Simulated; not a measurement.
LaC2

Computed with an electronic-structure code (plane waves, PAW, 500 eV cutoff): r²SCAN, scalar-relativistic, no spin polarisation, Γ-centred 12×12×12 mesh, 0.05 eV Gaussian smearing; PAW files: the program's generated set soft_2.

```xyz
3
Lattice="-2.0098 2.4292 2.7156 2.0098 -2.4292 2.7156 2.0098 2.4292 -2.7156" Properties=species:S:1:pos:R:3 pbc="T T T"
C     0.0000    0.6439    2.7156
C     2.0098    1.7853    0.0000
La    0.0000    0.0000    0.0000
```

The chain of runs began from a structure of the Materials Project database, expanded in volume; all values here are this work's own. Such entries can be computed or ordered models and not known phases.

Cell and atoms are those of this level's equilibrium.

The cell has space group Immm (read at 0.01 Å). In it the stress is 0.01, 0.02, -0.02, 0.00, 0.00, 0.00 GPa and the largest force component 0.001 eV/Å. Each change below starts from this cell, without further relaxation. Stress is in GPa, positive in compression, in the order xx, yy, zz, yz, xz, xy; energies are counted from the cell above and are free energies with the smearing's entropy, which match forces and stress in a metal.

What happens when atom 1 (C) is moved by 0.08 Å along x?

The energy changes by 13.1 meV per cell, and the force on it along the shift is -0.336 eV/Å (−F/u = 4.20 eV/Å²). Stress: 0.17, -0.43, 0.04, 0.00, 0.00, 1.36.
```
atom  Fx (eV/Å)      Fy     Fz
  C1     -0.336  -0.185  0.000
  C2      0.113   0.152  0.000
 La3      0.223   0.033  0.000
```
In a harmonic crystal the energy would rise by −½F·u = ½ × 4.20 × 0.08² eV = 13.4 meV, which matches.

What stress follows from an engineering strain of -1 % in yz, atoms carried along?

0.01, 0.01, -0.01, 0.49, 0.00, 0.00 GPa; the energy changes by 0.8 meV per cell.
```tsv
atom	Fx (eV/Å)	Fy	Fz
C1	0.000	0.000	0.026
C2	0.000	0.000	-0.026
La3	0.000	0.000	0.000
```
The change of the stress over the strain gives a clamped-atom stiffness of about 49 GPa for this component.

All atoms and the cell are disturbed at random:
```xyz
3
Lattice="-2.0032 2.4428 2.7691 1.9734 -2.3931 2.7026 2.0298 2.4151 -2.7247" Properties=species:S:1:pos:R:3 pbc="T T T"
C     0.0453    0.7307    2.7682
C     1.9651    1.8357    0.0256
La   -0.0103   -0.1016   -0.0468
```
Give the energy change, the stress and the forces.

128.0 meV per cell; stress 1.80, -5.30, -0.64, -1.08, 0.37, 0.84 GPa.
```tsv
atom	Fx (eV/Å)	Fy	Fz
C1	-0.480	-2.105	-0.281
C2	0.265	1.158	-0.188
La3	0.216	0.947	0.469
```

Spin–orbit coupling, which matters for such heavy elements, is left out. The cell is a metal with an odd number of electrons, and spin polarisation wasn't tried.

The carbon atoms form C₂ dimers along y, longer than an acetylide triple bond. This fits the usual picture of trivalent La, whose electron beyond those needed for C₂²⁻ enters states mixing La 5d with the antibonding C₂ π* orbitals. The dimer also explains the forces. Moving one carbon along x mainly tilts the dimer, which is resisted fairly softly, but it also stretches the stiff C–C bond at second order, hence the force of -0.185 eV/Å along y. In the random distortion the bond is stretched directly, and the large opposing y forces on the two carbons are mostly its restoring pull. The xy stress of 1.36 GPa shows that dimer tilt couples to lattice shear.

In the familiar tetragonal dicarbide the dimers lie along the long axis, whereas here they are perpendicular to it. This probably reflects a different starting polymorph, so the responses shouldn't be carried over to that phase. The positive curvatures found for these few distortions don't establish dynamical stability.

Timing: 4 timed runs behind this (r2SCAN single point; inputs of 3 atoms) needed 21 to 71 s of wall time each, on 2 threads of Intel Xeon Platinum 8375C (Ice Lake). Launch command: `dft run input.yaml --threads 2 --pin off --max-ram 3072MiB --backend cpu --events-out ev --progress --plain --runs-dir out`. The hosts were shared, and the program was a development build.
